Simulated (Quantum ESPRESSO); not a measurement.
Runs of Quantum ESPRESSO 7.5 on CSO. Symmetry: R3m, No. 160, trigonal system. Conventional cell: a = 6.588 Å, b = 6.588 Å, c = 6.071 Å, α = 90.00°, β = 90.00°, γ = 120.00°. Around S (site symmetry 3m) lie 1 C at 1.56 Å. O (site symmetry 3m) has 1 C at 1.18 Å as nearest neighbours. C (site symmetry 3m) has 1 O at 1.18 Å as nearest neighbours. The cell comes from a database or a generator and needn't be the stable form of this composition.

| task | level | potentials or basis | form of the LDA correlation | gap on the mesh (eV) | pressure (GPa) | V0 of scaled cells (Å³/atom) | B0 (GPa) | largest force (eV/Å) |
| --- | --- | --- | --- | --- | --- | --- | --- | --- |
| single point | PBEsol | GBRV 1.5 PBEsol | - | 4.91 | -0.5 | - | - | 0.64 |
| equation of state | PBEsol | GBRV 1.5 PBEsol | - | - | - | 25.18 | (a) | - |
| equation of state | LDA | GBRV 1.5 LDA | PZ81 | - | - | 24.53 | 69 | - |
| band structure | LDA | GBRV 1.5 LDA | PZ81 | (b) | -2.2 | - | - | 1.10 |
| band structure | PBEsol | GBRV 1.5 PBEsol | - | 4.91 | -0.5 | - | - | 0.64 |

Alike in all rows: no spin polarisation; cell as given; k mesh 7 × 7 × 7; cutoff (eV) 612; smearing fermi-dirac 0.05 eV.

Problem. Estimate the missing entries.

Solution. (a) 65; (b) 4.79.

Caveats: the cell was scaled at fixed shape and fractional positions, which overstates the stiffness of a crystal with free parameters, most of all of layers and chains (some runs); an odd mesh through Γ misses points on the zone boundary, where band edges often lie (some runs); forces of over 1 eV/Å show positions far from the minimum, so gaps and moduli don't describe the material at rest (some runs).

Wall times with 3 atoms in the input: PBEsol single point, 19 s; PBEsol band structure, 32 s; LDA band structure, 33 s; LDA equation of state, 1.8 min; PBEsol equation of state, 1.9 min. They ran on 2 MPI ranks of Arm Neoverse V2. Launch command of the longest: `OMP_NUM_THREADS=1 mpirun -n 2 pw.x -nk 2 -in pw.in > pw.out`. This isn't a like-for-like benchmark. The hosts were shared with other jobs, which can slow a run.
